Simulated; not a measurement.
A plane-wave DFT run (scalar-relativistic PAW potentials unless the input names others): input and command.

```yaml
crystal:
  lattice:
    - [-2.1982144041, 2.1982144041, 2.1300995988]
    - [2.1982144041, -2.1982144041, 2.1300995988]
    - [2.2119307786, 2.2119307786, -2.1300995988]
  atoms:
    - { symbol: Ca, position: [0.5, 0.5, 0.0] }
basis:
  ecutwfc: 420
kpoints:
  mp_grid: { grid: [12, 12, 12] }
hamiltonian:
  xc: pbesol
scf:
  occupations: { method: fermi_dirac, width: 0.3 }
  n_extra_bands: 0
  max_iter: 75
output:
  forces: true
  eigenvalues: true
  stress: true
```

```bash
dft run input.yaml --threads 1 --pin off --max-ram 1331MiB --backend cpu --events-out ev --progress --plain --runs-dir out
```

Question: What will the program do with this input?

Answer: The program refuses it, because of too few bands (scf.n_extra_bands: not typed → 0). Also changed, but not at fault: scf.occupations: {"method": "gaussian", "width": 0.1} → {"method": "fermi_dirac", "width": 0.3}. With the sound run's settings it is accepted.

Abridged log:
```
Error: inconsistent input (scf.n_extra_bands, scf.occupations.method): n_bands = 5 leaves no empty band above the 5 bands per channel that the deck's 10 electrons occupy, and the occupations search for the Fermi level (a smearing at a finite width, or tetrahedra): a level found among occupied bands alone can fill a metal as an insulator; raise scf.n_extra_bands until at least 6 bands are solved (omitted, it auto-derives to 10) (see scf.n_extra_bands in the input reference)
```